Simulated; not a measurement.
## LiScS$_{2}$: zone-centre modes

Computed with DFT PBE, scalar-relativistic, plane waves, PAW. Settings: 420 eV plane-wave cutoff, Γ-centred 9×9×9 mesh, fixed occupations. No spin polarisation. Phonons by linear response, acoustic sum rule imposed.

Relaxed structure:
```
Li Sc S
1.0
     1.84716    1.06646    6.08740
    -1.84716    1.06646    6.08740
     0.00000   -2.13291    6.08740
Li Sc S
1 1 2
Direct
  0.00000 0.00000 0.00000
  0.50000 0.50000 0.50000
  0.75323 0.75323 0.75323
  0.24677 0.24677 0.24677
```

(1) Give the high-frequency dielectric tensor ε∞.

(2) Give the Born effective charges.

(3) How large is the static dielectric tensor with the ions free to move, and what share of it is ionic?

Results:

(1)
```
7.52 0.00 0.00
0.00 7.52 0.00
0.00 0.00 5.52
```

(2)
| atom | Z*xx | Z*yy | Z*zz | mean |
| --- | --- | --- | --- | --- |
| Li (atom 1) | 1.19 | 1.19 | 1.83 | 1.41 |
| Sc (atom 2) | 4.42 | 4.42 | 1.95 | 3.59 |
| S (atom 3) | -2.80 | -2.80 | -1.89 | -2.50 |

(3)
```
24.1  0.0  0.0
 0.0 24.1  0.0
 0.0  0.0 16.9
```
The ions give 68 % of its trace.

Whether LiScS2 exists in this form wasn't checked.

Time and hardware: the PBE phonon run behind this took 3.9 min of wall time on one thread (processor not recorded). The program was a development build.
